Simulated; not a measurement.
## Trial inputs on YS

All trials start from this input:

```yaml
crystal:
  lattice:
    - [0.0, 2.74365, 2.74365]
    - [2.74365, 0.0, 2.74365]
    - [2.74365, 2.74365, 0.0]
  atoms:
    - { symbol: "Y", position: [0.5, 0.5, 0.5] }
    - { symbol: S, position: [0.0, 0.0, 0.0] }
basis:
  ecutwfc: 420
kpoints:
  mp_grid: { grid: [8, 8, 8] }
hamiltonian:
  xc: pbe
scf:
  occupations: { method: gaussian, width: 0.1 }
output:
  forces: true
  stress: true
  eigenvalues: true
```

Command:

```bash
dft run input.yaml --threads 1 --pin off --max-ram 1331MiB --backend cpu --events-out ev --progress --plain --runs-dir out
```

The run converges in 6 SCF iterations on 29 irreducible k-points: pressure 2.37 GPa, no gap.

The inputs are trials, many of them unsound on purpose. Their numbers show the effect of the settings and aren't properties of the material. Each trial's input is given as a difference from the reference's; energies are extrapolated to zero smearing where there is one, and pressure is positive in compression.

Trial 1:

```diff
 basis:
-  ecutwfc: 420
+  ecutwfc: "20 Ha"
 scf:
-  occupations: { method: gaussian, width: 0.1 }
+  occupations: { method: fixed }
+  max_iter: 87
```

The program refuses the input:

```text
Error: inconsistent input (scf.occupations.method, magnetization): a σ = 0 step fill (method: fixed, or a smearing width below the step floor) cannot realise an odd electron count (17) without a locked total moment — the per-k integer fill puts the same N_el/2 bands in each spin channel …
```

Next try, with these keys changed back:

```diff
 scf:
-  occupations: { method: fixed }
+  occupations: { method: gaussian, width: 0.1 }
```

The run converges in 6 SCF iterations on 29 irreducible k-points: energy 0.20 meV per atom below the reference, pressure 2.37 GPa, no gap.

Trial 2:

```diff
 basis:
-  ecutwfc: 420
+  ecutwfc: 500
 hamiltonian:
-  xc: pbe
+  xc: r2scan
```

The run converges in 6 SCF iterations on 29 irreducible k-points: pressure 2.30 GPa, no gap.

Trial 3 (atoms moved):

```diff
 crystal:
   atoms:
-    - { symbol: "Y", position: [0.5, 0.5, 0.5] }
-    - { symbol: S, position: [0.0, 0.0, 0.0] }
+    - { symbol: "Y", position: [0.4554792582, 0.5150607634, 0.5324266343] }
+    - { symbol: S, position: [0.0334909937, -0.0033564895, -0.0017059196] }
-basis:
-  ecutwfc: 420
+basis: {}
 kpoints:
-  mp_grid: { grid: [8, 8, 8] }
+  mp_grid: { grid: [7, 3, 7] }
 hamiltonian:
+  pseudopotentials: { kind: nc }
```

The run converges in 7 SCF iterations on 74 irreducible k-points: at 980 eV, the cutoff that these potentials take when none is typed, pressure 5.09 GPa, largest force 2.032 eV/Å, no gap.

Trial 4:

```diff
 basis:
-  ecutwfc: 420
+  ecutwfc: 290
 scf:
-  occupations: { method: gaussian, width: 0.1 }
+  occupations: { method: gaussian, width: 0.18 }
```

The run converges in 6 SCF iterations on 29 irreducible k-points: energy 14.1 meV per atom above the reference, pressure 2.38 GPa, no gap. It warns that the cutoff lies under the recommended one, 420 eV for these potentials.

Trial 5 (atoms moved):

```diff
 crystal:
   atoms:
-    - { symbol: "Y", position: [0.5, 0.5, 0.5] }
-    - { symbol: S, position: [0.0, 0.0, 0.0] }
+    - { symbol: "Y", position: [0.6174791287, 0.3853849503, 0.4992208649] }
+    - { symbol: S, position: [-0.0626385483, 0.0376299194, -0.0338139048] }
 basis:
-  ecutwfc: 420
+  ecutwfc: 700
+  ecutrho_ratio: 2
 kpoints:
-  mp_grid: { grid: [8, 8, 8] }
+  mp_grid: { grid: [1, 1, 2], shift: [0, 0, 0.5] }
 scf:
-  occupations: { method: gaussian, width: 0.1 }
+  occupations: { method: tetrahedron }
+  mixing: { algorithm: broyden, q_tf: 0.4 }
+  initial_density: { chi_scale: 0, normalization: atom }
+  max_iter: 20
```

The run converges in 8 SCF iterations on 1 irreducible k-point: energy 1.84 eV per atom above the reference, pressure 26.72 GPa, largest force 4.867 eV/Å, no gap. It warns that the printed bands weren't solved further after the SCF; that the density cutoff lies under the recommended one; that forces and stress under tetrahedra may miss the energy's slope.

Trial 6 (volume scaled):

```diff
 crystal:
   lattice:
-    - [0.0, 2.74365, 2.74365]
-    - [2.74365, 0.0, 2.74365]
-    - [2.74365, 2.74365, 0.0]
+    - [0.0, 3.0619656114, 3.0619656114]
+    - [3.0619656114, 0.0, 3.0619656114]
+    - [3.0619656114, 3.0619656114, 0.0]
 basis:
-  ecutwfc: 420
+  ecutwfc: "24 Ry"
 hamiltonian:
-  xc: pbe
+  xc: pbesol
 scf:
-  occupations: { method: gaussian, width: 0.1 }
+  occupations: { method: cold, width: 0.011 }
+  algorithm: density_mixing
+  max_iter: 30
+  convergence: { dr2_threshold: "1e-9 eV" }
```

The run converges in 7 SCF iterations on 29 irreducible k-points: pressure -16.16 GPa, no gap. It warns that the cutoff lies under the recommended one, 420 eV for these potentials; that the SCF threshold is loose for the stress.

Wall time of the runs with 2 atoms in the input, where recorded: PBE single point (5 runs), 1.1 to 22 s each; PBEsol single point, 2.7 s; r2SCAN single point, 5.4 s. They ran on one thread (processor not recorded). Each time covers all that its run computed. The program was a development build.
